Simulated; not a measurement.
Stoichiometric slabs of InGaAs$_{2}$ (P-4m2 (No. 115)), cut along different planes. They are 10 to 11 Å thick, cut from the relaxed bulk and then relaxed; γ is the mean of both faces, φ the top face's.

```cif
data_structure
_symmetry_space_group_name_H-M 'P-4m2'
_symmetry_Int_Tables_number 115
_cell_length_a 4.2091
_cell_length_b 4.2091
_cell_length_c 5.9997
_cell_angle_alpha 90.000
_cell_angle_beta 90.000
_cell_angle_gamma 90.000
_cell_volume 106.29
loop_
_atom_site_label
_atom_site_type_symbol
_atom_site_symmetry_multiplicity
_atom_site_Wyckoff_symbol
_atom_site_fract_x
_atom_site_fract_y
_atom_site_fract_z
_atom_site_occupancy
In1 In 1 d 0.00000 0.00000 0.50000 1
Ga1 Ga 1 b 0.50000 0.50000 0.00000 1
As1 As 2 g 0.50000 0.00000 0.76927 1
```

All numbers below come from DFT PBE, scalar-relativistic, plane waves, PAW. Cutoff 420 eV, k spacing 0.19 to 0.25 Å⁻¹, dipole correction; spin where the bulk is magnetic.

| slab | cell (Å²) | γ as cut (J/m²) | γ relaxed (J/m²) | φ (eV) | bulk gap (eV) |
| --- | --- | --- | --- | --- | --- |
| (100), InAs/GaAs | 25.3 | 0.89 | 0.48 |  | 0.0 |
| (001), As/In | 17.7 | 1.31 | 1.29 | 5.65 | 0.0 |

Question: Estimate γ for (001), As/Ga (cell 17.7 Å², bulk gap 0.0 eV).

Answer: 1.42 J/m² as cut and 1.40 J/m² relaxed, the highest of the 3.

Question: Which of these faces must appear on a crystal's equilibrium shape?

Answer: By Wulff's rule each face lies at a distance from the centre in proportion to its γ, so the lowest, (100), InAs/GaAs at 0.48 J/m², lies nearest and is sure to appear among those computed; areas also depend on angles and on how many equivalent faces there are.

Where a slab's two faces differ, γ is their mean, each face has its own, which moves with the chemical potentials, and such polar cuts usually reconstruct, which these small cells can't show; the order above holds for the means.

Time and hardware: 12 of the runs behind this took 16 s to 20 min of wall time each (median 67 s), on one thread of various AMD EPYC, Arm Neoverse and Intel Xeon processors (where recorded). Of these: PBE single point (5 runs, 4 to 12 atoms), 20 s to 2.9 min each; PBE cell relaxation (4 atoms), 80 s; PBE relaxation (3 runs, 8 to 12 atoms), 3.6 to 20 min each. This isn't a like-for-like benchmark. Some hosts were shared with other jobs. The program was a development build.
